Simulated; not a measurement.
The system is YSi2Ru2.

```xyz
5
Lattice="-2.0779 2.0779 4.7686 2.0779 -2.0779 4.7686 2.0779 2.0779 -4.7686" Properties=species:S:1:pos:R:3 pbc="T T T"
Ru    2.0779    0.0000    2.3843
Ru    0.0000    2.0779    2.3843
Y     0.0000    0.0000    0.0000
Si    0.0000    0.0000    5.9607
Si    0.0000    0.0000    3.5764
```

- Program: an electronic-structure code
- Task: single point
- Functional: PBEsol
- Potentials or basis: built-in PAW
- Cutoff: 420 eV (not typed: the program's choice for these potentials)
- k mesh: 9 × 9 × 9
- Occupations: fermi-dirac, width 0.05 eV
- Spin: no spin polarisation

On this cell: pressure -4.0 GPa; largest force 1.186 eV/Å; band gap on the k mesh none (metal or under the smearing width).

The same run follows on a disturbed copy (atoms moved at random, drawn with an rms of 0.05 Å):

```
Ru Y Si
1.0
    -2.07785    2.07785    4.76855
     2.07785   -2.07785    4.76855
     2.07785    2.07785   -4.76855
Ru Y Si
2 1 2
Direct
  0.25017 0.75593 0.50250
  0.75309 0.25100 0.49741
  0.00664 0.98857 0.99775
  0.62623 0.62997 0.00496
  0.37567 0.36561 0.99375
```

Task: What changes?

Result: The energy (extrapolated to zero smearing) moves by +3.1 meV/atom; pressure -3.5 GPa; largest force 1.277 eV/Å; band gap on the k mesh none (metal or under the smearing width).

Forces in eV/Å, atoms in the order of the input:
```
Ru  -0.644  0.147 -0.236
Ru   0.308  0.085 -0.370
Y    0.194 -0.157  0.123
Si  -0.346 -0.022  1.229
Si   0.488 -0.052 -0.746
```

Stress tensor (GPa, compression positive):
```
-4.59 -0.03  1.36
-0.03 -4.26 -0.02
 1.36 -0.02 -1.79
```

Caveats: the cell's inner coordinates are idealised or old, which leaves forces on the atoms; the PAW data sets come from PBE, with cores solved anew for the run's functional, which leaves a small shift of forces and pressure.

Timing: of two timed runs behind this (PBEsol single point; inputs of 5 atoms), the shorter took 5.6 s of wall time and the longer 42 s, on one thread of Intel Xeon at 2.3 GHz. Launch command: `dft run input.yaml --threads 1 --pin off --max-ram 3584MiB --backend cpu --events-out ev --progress --plain --runs-dir out`. The hosts were shared with other jobs. The program was a development build.
